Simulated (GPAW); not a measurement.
# AlNi3 (Pm-3m) in GPAW: a series of runs

Runs on AlNi3. Level: PBEsol. Tasks: relaxation of cell and atoms.

Program: GPAW 26.7.0. These are calculated values, not measurements. Logs are shortened: lines on timing, memory, paths and dates and some standing lists are left out, and cuts for length are marked. The log counts tension as positive stress, the text compression.

## (1) The structure

It takes space group Pm-3m (No. 221, cubic). Conventional cell: a = 3.523 Å, b = 3.523 Å, c = 3.523 Å, α = 90.00°, β = 90.00°, γ = 90.00°. Ni (site symmetry 4/mmm) has 8 Ni at 2.49 Å and 4 Al at 2.49 Å as nearest neighbours. Al (site symmetry m-3m) has 12 Ni at 2.49 Å as nearest neighbours.

The cell is a database's computed one.

## (2) Relaxation of cell and atoms, PBEsol, collinear spin, ferromagnetic start

File run.py:

```python
from ase import Atoms
from ase.filters import FrechetCellFilter
from ase.io import write
from ase.optimize import BFGS
from gpaw import GPAW, PW, setup_paths

setup_paths.insert(0, '.')

atoms = Atoms(['Ni', 'Ni', 'Ni', 'Al'],
              cell=[[3.5230547267, 0.0, 0.0],
                    [0.0, 3.5230547267, 0.0],
                    [0.0, 0.0, 3.5230547267]],
              scaled_positions=[[0.5, 0.5, 0.0],
                                [0.5, 0.0, 0.5],
                                [0.0, 0.5, 0.5],
                                [0.0, 0.0, 0.0]],
              pbc=True)
atoms.set_initial_magnetic_moments([1.0, 1.0, 1.0, 0.0])

calc = GPAW(mode=PW(600),
            xc='PBEsol',
            kpts={'size': (6, 6, 6), 'gamma': True},
            occupations={'name': 'fermi-dirac', 'width': 0.05},
            nbands=45,
            convergence={'density': 1e-05, 'forces': 0.0001},
            maxiter=150,
            txt='gpaw.txt')
atoms.calc = calc
opt = BFGS(FrechetCellFilter(atoms), trajectory='relax.traj', logfile='-')
done = opt.run(fmax=0.02, steps=60)
calc.write('gs.gpw')
write('result.traj', atoms)
print('Converged:', done)
print('Cell:', atoms.cell.cellpar().round(4))
print('Volume:', round(atoms.get_volume(), 4))
print(atoms.get_scaled_positions().round(5))
```

Potentials or basis: PAW data sets generated in the run's folder for this functional, pw.

On the command line:

```sh
gpaw-setup -f PBEsol Al Ni
OMP_NUM_THREADS=1 python run.py
```

gpaw.txt:

```text
__  _  _
 | _ |_)|_||  |
 |__||  | ||/\| - 26.7.0

Input parameters:
  mode=PW(ecut=600.0),
  convergence={'density': 1e-05, 'forces': 0.0001},
  kpts=MonkhorstPack(size=(6, 6, 6), gamma=True),
  maxiter=150,
  nbands=45,
  occupations=Occupations(name='fermi-dirac', width=0.05),
  xc=XC(name='PBEsol')

Diagonalizing LCAO Hamiltonian
Converting LCAO to pw mode
   .--------.
  /|        |
 * |        |
 |Ni        |
 | .-Ni-----.
 |/   Ni   /
 Al-------*

Atoms  # Å, Bohr magnetons
|   | symbol |        x |        y |        z |    initial magnetic moments |
|---|--------|----------|----------|----------|-----------------------------|
| 0 |     Ni | 1.761527 | 1.761527 | 0.000000 | ( 0.0000,  0.0000,  1.0000) |
| 1 |     Ni | 1.761527 | 0.000000 | 1.761527 | ( 0.0000,  0.0000,  1.0000) |
| 2 |     Ni | 0.000000 | 1.761527 | 1.761527 | ( 0.0000,  0.0000,  1.0000) |
| 3 |     Al | 0.000000 | 0.000000 | 0.000000 | ( 0.0000,  0.0000,  0.0000) |

Unit cell  # Å
| periodic |        x |        y |        z |  lengths |    angles |
|----------|----------|----------|----------|----------|-----------|
|      yes | 3.523055 | 0.000000 | 0.000000 | 3.523055 | 90.000000 |
|      yes | 0.000000 | 3.523055 | 0.000000 | 3.523055 | 90.000000 |
|      yes | 0.000000 | 0.000000 | 3.523055 | 3.523055 | 90.000000 |

Number of symmetries: 48
Symmetry operations  # r_c * U_cc + t_c -> r_c
|    | kind |            matrix            |
|----|------|------------------------------|
|  0 |  E   |  1, 0, 0,  0, 1, 0,  0, 0, 1 |
|  1 |  σ   |  1, 0, 0,  0, 1, 0,  0, 0,-1 |
|  2 |  σ   |  1, 0, 0,  0, 0, 1,  0, 1, 0 |
|  3 |  C4  |  1, 0, 0,  0, 0, 1,  0,-1, 0 |
|  4 |  C4  |  1, 0, 0,  0, 0,-1,  0, 1, 0 |
|  5 |  σ   |  1, 0, 0,  0, 0,-1,  0,-1, 0 |
|  6 |  σ   |  1, 0, 0,  0,-1, 0,  0, 0, 1 |
|  7 |  C2  |  1, 0, 0,  0,-1, 0,  0, 0,-1 |
|  8 |  σ   |  0, 1, 0,  1, 0, 0,  0, 0, 1 |
|  9 |  C2  |  0, 1, 0,  1, 0, 0,  0, 0,-1 |
| 10 |  C3  |  0, 1, 0,  0, 0, 1,  1, 0, 0 |
| 11 |  S6  |  0, 1, 0,  0, 0, 1, -1, 0, 0 |
| 12 |  S6  |  0, 1, 0,  0, 0,-1,  1, 0, 0 |
| 13 |  C3  |  0, 1, 0,  0, 0,-1, -1, 0, 0 |
| 14 |  C4  |  0, 1, 0, -1, 0, 0,  0, 0, 1 |
| 15 |  S4  |  0, 1, 0, -1, 0, 0,  0, 0,-1 |
| 16 |  C3  |  0, 0, 1,  1, 0, 0,  0, 1, 0 |
| 17 |  S6  |  0, 0, 1,  1, 0, 0,  0,-1, 0 |
| 18 |  σ   |  0, 0, 1,  0, 1, 0,  1, 0, 0 |
| 19 |  C4  |  0, 0, 1,  0, 1, 0, -1, 0, 0 |
| 20 |  C2  |  0, 0, 1,  0,-1, 0,  1, 0, 0 |
| 21 |  S4  |  0, 0, 1,  0,-1, 0, -1, 0, 0 |
[... 160 lines left out ...]
SCF iterations
|iter     | |      energy | eigst |  dens |force |  magmom |
|---------|-|-------------|-------|-------|------|---------|
|iter:   1| |  -29.129271 | +0.63 |       |      |  +3.0045|
|iter:   2| |  -29.277481 | -1.33 | -1.15 |      |  +2.9015|
|iter:   3| |  -29.510420 | -2.89 | -1.24 |      |  +2.3342|
|iter:   4| |  -29.650350 | -2.62 | -1.34 |      |  +1.4878|
|iter:   5| |  -29.712001 | -2.89 | -1.78 |      |  +0.9782|
|iter:   6| |  -29.717399 | -3.79 | -2.14 |      |  +0.6710|
|iter:   7| |  -29.718368c| -4.90 | -2.54 |      |  +0.6763|
|iter:   8| |  -29.718338c| -5.11 | -2.76 |      |  +0.6659|
|iter:   9| |  -29.718008c| -5.79 | -3.13 |      |  +0.6617|
|iter:  10| |  -29.717982c| -7.63c| -4.02 |      |  +0.6621|
|iter:  11| |  -29.717971c| -8.06c| -4.66 |      |  +0.6618|
|iter:  12| |  -29.717955c| -8.59c| -4.96 |      |  +0.6611|
|iter:  13| |  -29.717952c| -8.95c| -5.46c|      |  +0.6609|
|iter:  14| |  -29.717952c| -9.75c| -5.86c|-25.36c|  +0.6609|

Converged in 14 steps
Energy contributions relative to reference atoms: (reference = -130587.894217)

Energy contributions:
  Kinetic:          23.013041
  Coulomb:         -14.233683
  Zero:              0.228137
  External:          0.000000
  Xc:              -38.711261
  Entropy:          -0.028371
  Spinorbit:         0.000000
  ----------------------------
  Free energy:     -29.732137
  Extrapolated:    -29.717952

dipole moment: (-13.253421, -13.253421, -13.253421)  # |e|*Ang

Total magnetic moment: (0.000000, 0.000000, 0.660877)
[... 37 lines left out ...]
Stress tensor  # eV/Ang^3
|         x |         y |         z |
|-----------|-----------|-----------|
| -0.008686 |  0.000000 |  0.000000 |
|  0.000000 | -0.008686 |  0.000000 |
|  0.000000 |  0.000000 | -0.008686 |

Forces  # eV/Ang
|        x |        y |        z |
|----------|----------|----------|
|  0.00000 |  0.00000 | -0.00000 |  # Ni   0
|  0.00000 | -0.00000 |  0.00000 |  # Ni   1
| -0.00000 |  0.00000 |  0.00000 |  # Ni   2
|  0.00000 |  0.00000 |  0.00000 |  # Al   3

Interpolating wave functions to new cell
   .--------.
  /|        |
 * |        |
 |Ni        |
 | .-Ni-----.
 |/   Ni   /
 Al-------*

Atoms  # Å, Bohr magnetons
|   | symbol |         x |         y |         z |    initial magnetic moments |
|---|--------|-----------|-----------|-----------|-----------------------------|
| 0 |     Ni |  1.762125 |  1.762125 | -0.000000 | ( 0.0000,  0.0000,  0.2441) |
| 1 |     Ni |  1.762125 | -0.000000 |  1.762125 | ( 0.0000,  0.0000,  0.2441) |
| 2 |     Ni | -0.000000 |  1.762125 |  1.762125 | ( 0.0000,  0.0000,  0.2441) |
| 3 |     Al |  0.000000 |  0.000000 |  0.000000 | ( 0.0000,  0.0000, -0.0131) |

Unit cell  # Å
| periodic |        x |        y |        z |  lengths |    angles |
|----------|----------|----------|----------|----------|-----------|
|      yes | 3.524250 | 0.000000 | 0.000000 | 3.524250 | 90.000000 |
|      yes | 0.000000 | 3.524250 | 0.000000 | 3.524250 | 90.000000 |
|      yes | 0.000000 | 0.000000 | 3.524250 | 3.524250 | 90.000000 |

Number of symmetries: 48
Symmetry operations  # r_c * U_cc + t_c -> r_c
|    | kind |            matrix            |
|----|------|------------------------------|
|  0 |  E   |  1, 0, 0,  0, 1, 0,  0, 0, 1 |
|  1 |  σ   |  1, 0, 0,  0, 1, 0,  0, 0,-1 |
|  2 |  σ   |  1, 0, 0,  0, 0, 1,  0, 1, 0 |
|  3 |  C4  |  1, 0, 0,  0, 0, 1,  0,-1, 0 |
|  4 |  C4  |  1, 0, 0,  0, 0,-1,  0, 1, 0 |
|  5 |  σ   |  1, 0, 0,  0, 0,-1,  0,-1, 0 |
|  6 |  σ   |  1, 0, 0,  0,-1, 0,  0, 0, 1 |
|  7 |  C2  |  1, 0, 0,  0,-1, 0,  0, 0,-1 |
|  8 |  σ   |  0, 1, 0,  1, 0, 0,  0, 0, 1 |
|  9 |  C2  |  0, 1, 0,  1, 0, 0,  0, 0,-1 |
| 10 |  C3  |  0, 1, 0,  0, 0, 1,  1, 0, 0 |
| 11 |  S6  |  0, 1, 0,  0, 0, 1, -1, 0, 0 |
| 12 |  S6  |  0, 1, 0,  0, 0,-1,  1, 0, 0 |
| 13 |  C3  |  0, 1, 0,  0, 0,-1, -1, 0, 0 |
| 14 |  C4  |  0, 1, 0, -1, 0, 0,  0, 0, 1 |
| 15 |  S4  |  0, 1, 0, -1, 0, 0,  0, 0,-1 |
| 16 |  C3  |  0, 0, 1,  1, 0, 0,  0, 1, 0 |
| 17 |  S6  |  0, 0, 1,  1, 0, 0,  0,-1, 0 |
| 18 |  σ   |  0, 0, 1,  0, 1, 0,  1, 0, 0 |
| 19 |  C4  |  0, 0, 1,  0, 1, 0, -1, 0, 0 |
| 20 |  C2  |  0, 0, 1,  0,-1, 0,  1, 0, 0 |
| 21 |  S4  |  0, 0, 1,  0,-1, 0, -1, 0, 0 |
[... 152 lines left out ...]
convergence criteria:
- Maximum integral of absolute [dens]ity change: 1e-05 electrons / valence electron
- Maximum change in the atomic [forces] across last 2 cycles: 0.0001 eV/Ang OR
Maximum error relative to the maximum force is below inf
- Maximum [total energy] change in last 3 cyles: 0.0005 eV / valence electron
- Maximum integral of absolute [eigenst]ate change: 4e-08 eV^2 / valence electron
maximum number of iterations: 150

SCF iterations
|iter     | |      energy | eigst |  dens |force |  magmom |
|---------|-|-------------|-------|-------|------|---------|
|iter:   1| |  -29.718302 | -4.17 |       |      |  +0.6609|
|iter:   2| |  -29.718285 | -6.26 | -3.29 |      |  +0.6609|
|iter:   3| |  -29.718294c| -6.59 | -3.43 |      |  +0.6610|
|iter:   4| |  -29.718295c| -8.29c| -4.04 |      |  +0.6611|
|iter:   5| |  -29.718301c| -7.46c| -4.15 |      |  +0.6613|
|iter:   6| |  -29.718303c| -7.71c| -4.86 |      |  +0.6614|
|iter:   7| |  -29.718305c| -7.99c| -5.00c|      |  +0.6615|
|iter:   8| |  -29.718308c| -7.79c| -5.23c|-24.08c|  +0.6617|

Converged in 8 steps
Energy contributions relative to reference atoms: (reference = -130587.894217)

Energy contributions:
  Kinetic:          22.833778
  Coulomb:         -14.098392
  Zero:              0.228906
  External:          0.000000
  Xc:              -38.668413
  Entropy:          -0.028372
  Spinorbit:         0.000000
  ----------------------------
  Free energy:     -29.732494
  Extrapolated:    -29.718308

dipole moment: (-13.257757, -13.257757, -13.257757)  # |e|*Ang

Total magnetic moment: (0.000000, 0.000000, 0.661714)
[... 37 lines left out ...]
Stress tensor  # eV/Ang^3
|         x |         y |         z |
|-----------|-----------|-----------|
| -0.007306 |  0.000000 |  0.000000 |
|  0.000000 | -0.007306 |  0.000000 |
|  0.000000 |  0.000000 | -0.007306 |

Forces  # eV/Ang
|        x |        y |        z |
|----------|----------|----------|
|  0.00000 |  0.00000 |  0.00000 |  # Ni   0
| -0.00000 | -0.00000 |  0.00000 |  # Ni   1
| -0.00000 | -0.00000 | -0.00000 |  # Ni   2
|  0.00000 |  0.00000 |  0.00000 |  # Al   3

Interpolating wave functions to new cell

        Ni
            Ni
             Ni
       Al

Atoms  # Å, Bohr magnetons
|   | symbol |        x |         y |        z |    initial magnetic moments |
|---|--------|----------|-----------|----------|-----------------------------|
| 0 |     Ni | 1.765311 |  1.765311 | 0.000000 | ( 0.0000,  0.0000,  0.2444) |
| 1 |     Ni | 1.765311 | -0.000000 | 1.765311 | ( 0.0000,  0.0000,  0.2444) |
| 2 |     Ni | 0.000000 |  1.765311 | 1.765311 | ( 0.0000,  0.0000,  0.2444) |
| 3 |     Al | 0.000000 |  0.000000 | 0.000000 | ( 0.0000,  0.0000, -0.0131) |

Unit cell  # Å
| periodic |        x |         y |         z |  lengths |    angles |
|----------|----------|-----------|-----------|----------|-----------|
|      yes | 3.530623 | -0.000000 | -0.000000 | 3.530623 | 90.000000 |
|      yes | 0.000000 |  3.530623 |  0.000000 | 3.530623 | 90.000000 |
|      yes | 0.000000 |  0.000000 |  3.530623 | 3.530623 | 90.000000 |

Number of symmetries: 48
Symmetry operations  # r_c * U_cc + t_c -> r_c
|    | kind |            matrix            |
|----|------|------------------------------|
|  0 |  E   |  1, 0, 0,  0, 1, 0,  0, 0, 1 |
|  1 |  σ   |  1, 0, 0,  0, 1, 0,  0, 0,-1 |
|  2 |  σ   |  1, 0, 0,  0, 0, 1,  0, 1, 0 |
|  3 |  C4  |  1, 0, 0,  0, 0, 1,  0,-1, 0 |
|  4 |  C4  |  1, 0, 0,  0, 0,-1,  0, 1, 0 |
|  5 |  σ   |  1, 0, 0,  0, 0,-1,  0,-1, 0 |
|  6 |  σ   |  1, 0, 0,  0,-1, 0,  0, 0, 1 |
|  7 |  C2  |  1, 0, 0,  0,-1, 0,  0, 0,-1 |
|  8 |  σ   |  0, 1, 0,  1, 0, 0,  0, 0, 1 |
|  9 |  C2  |  0, 1, 0,  1, 0, 0,  0, 0,-1 |
| 10 |  C3  |  0, 1, 0,  0, 0, 1,  1, 0, 0 |
| 11 |  S6  |  0, 1, 0,  0, 0, 1, -1, 0, 0 |
| 12 |  S6  |  0, 1, 0,  0, 0,-1,  1, 0, 0 |
| 13 |  C3  |  0, 1, 0,  0, 0,-1, -1, 0, 0 |
| 14 |  C4  |  0, 1, 0, -1, 0, 0,  0, 0, 1 |
| 15 |  S4  |  0, 1, 0, -1, 0, 0,  0, 0,-1 |
| 16 |  C3  |  0, 0, 1,  1, 0, 0,  0, 1, 0 |
| 17 |  S6  |  0, 0, 1,  1, 0, 0,  0,-1, 0 |
| 18 |  σ   |  0, 0, 1,  0, 1, 0,  1, 0, 0 |
| 19 |  C4  |  0, 0, 1,  0, 1, 0, -1, 0, 0 |
| 20 |  C2  |  0, 0, 1,  0,-1, 0,  1, 0, 0 |
| 21 |  S4  |  0, 0, 1,  0,-1, 0, -1, 0, 0 |
[... 160 lines left out ...]
SCF iterations
|iter     | |      energy | eigst |  dens |force |  magmom |
|---------|-|-------------|-------|-------|------|---------|
|iter:   1| |  -29.720861 | -2.63 |       |      |  +0.6617|
|iter:   2| |  -29.719950 | -4.77 | -2.56 |      |  +0.6619|
|iter:   3| |  -29.719231c| -5.13 | -2.70 |      |  +0.6626|
|iter:   4| |  -29.719224c| -6.88 | -3.31 |      |  +0.6629|
|iter:   5| |  -29.719258c| -6.05 | -3.42 |      |  +0.6639|
|iter:   6| |  -29.719270c| -7.66c| -4.16 |      |  +0.6644|
|iter:   7| |  -29.719280c| -8.18c| -4.27 |      |  +0.6650|
|iter:   8| |  -29.719295c| -8.22c| -4.51 |      |  +0.6661|
|iter:   9| |  -29.719300c| -8.08c| -4.61 |      |  +0.6663|
|iter:  10| |  -29.719302c| -8.94c| -4.75 |      |  +0.6664|
|iter:  11| |  -29.719302c| -9.20c| -5.92c|      |  +0.6664|
|iter:  12| |  -29.719302c|-10.87c| -7.11c|-24.60c|  +0.6664|

Converged in 12 steps
Energy contributions relative to reference atoms: (reference = -130587.894217)

Energy contributions:
  Kinetic:          21.859988
  Coulomb:         -13.352883
  Zero:              0.231585
  External:          0.000000
  Xc:              -38.443809
  Entropy:          -0.028365
  Spinorbit:         0.000000
  ----------------------------
  Free energy:     -29.733484
  Extrapolated:    -29.719302

dipole moment: (-13.280650, -13.280650, -13.280650)  # |e|*Ang

Total magnetic moment: (0.000000, 0.000000, 0.666370)
[... 37 lines left out ...]
Stress tensor  # eV/Ang^3
|         x |         y |         z |
|-----------|-----------|-----------|
| -0.000285 |  0.000000 |  0.000000 |
|  0.000000 | -0.000285 |  0.000000 |
|  0.000000 |  0.000000 | -0.000285 |

Forces  # eV/Ang
|        x |        y |        z |
|----------|----------|----------|
| -0.00000 | -0.00000 | -0.00000 |  # Ni   0
| -0.00000 | -0.00000 | -0.00000 |  # Ni   1
| -0.00000 | -0.00000 | -0.00000 |  # Ni   2
|  0.00000 |  0.00000 |  0.00000 |  # Al   3

# Writing to gs.gpw (mode='')
```

Run time: 2 min. Hardware: 1 thread of Arm Neoverse V2, shared host; peak memory 0.29 GiB.

Results:

```yaml
Free_energy: -29.7335 eV
Relaxed_volume: 11.00 Å³/atom
Relaxed_cell: a = 3.531 Å, b = 3.531 Å, c = 3.531 Å, α = 90.00°, β = 90.00°, γ = 90.00°
Space_group_after_relaxing_to_0.05_Å: Pm-3m (No. 221)
Energy_gained_by_relaxing: 0.3 meV/atom
Ionic_steps: 3
Pressure_after_relaxing: 0.0 GPa
Band_gap_on_the_k_mesh: none (metal or under the smearing width)
Net_moment: 0.67 μB per cell
Site_moments: Ni +0.25; Al -0.01 μB
```

The path:
```
step  energy change (eV)  largest force (eV/Å)  pressure (GPa)  volume (Å³)
   1              0.0000                0.0000            1.39        43.73
   2             -0.0004                0.0000            1.17        43.77
   3             -0.0013                0.0000            0.05        44.01
```

Final structure:
```
Ni Al
1.0
     3.53062    0.00000    0.00000
     0.00000    3.53062    0.00000
     0.00000    0.00000    3.53062
Ni Al
3 1
Cartesian
  1.7653 1.7653 0.0000
  1.7653 0.0000 1.7653
  0.0000 1.7653 1.7653
  0.0000 0.0000 0.0000
```

Levels at points of the mesh, in eV from the Fermi level:
Spin up:
```
           k point  band 23  band 24  band 25  band 26  band 27  band 28  band 29  band 30
(0.00, 0.00, 0.00)    -0.03    -0.03    -0.03     0.76     0.76     0.76     6.75     6.75
(0.50, 0.00, 0.00)    -1.21    -1.07    -0.49    -0.03     5.59     5.59     5.67     5.67
(0.50, 0.50, 0.00)    -1.25    -1.00    -0.96    -0.59     0.92     0.92     8.25     8.25
(0.50, 0.50, 0.50)    -1.07    -1.07    -0.41    -0.22    -0.22    -0.22     3.67     4.16
```
Spin down:
| k point | band 23 | band 24 | band 25 | band 26 | band 27 | band 28 |
| --- | --- | --- | --- | --- | --- | --- |
| (0.00, 0.00, 0.00) | 0.37 | 0.37 | 0.37 | 0.74 | 0.74 | 0.74 |
| (0.50, 0.00, 0.00) | -0.97 | -0.85 | -0.29 | 0.37 | 5.64 | 5.64 |
| (0.50, 0.50, 0.00) | -1.13 | -0.77 | -0.63 | -0.45 | 1.19 | 1.19 |
| (0.50, 0.50, 0.50) | -0.89 | -0.89 | -0.42 | 0.12 | 0.12 | 0.12 |

Caveat: each step starts from the last one's moments, so a moment once lost doesn't come back; the stock nickel data set gives pressures a few GPa off other programs; the real-space grid changes only in steps as the cell moves.

[end of part 1 of 2]
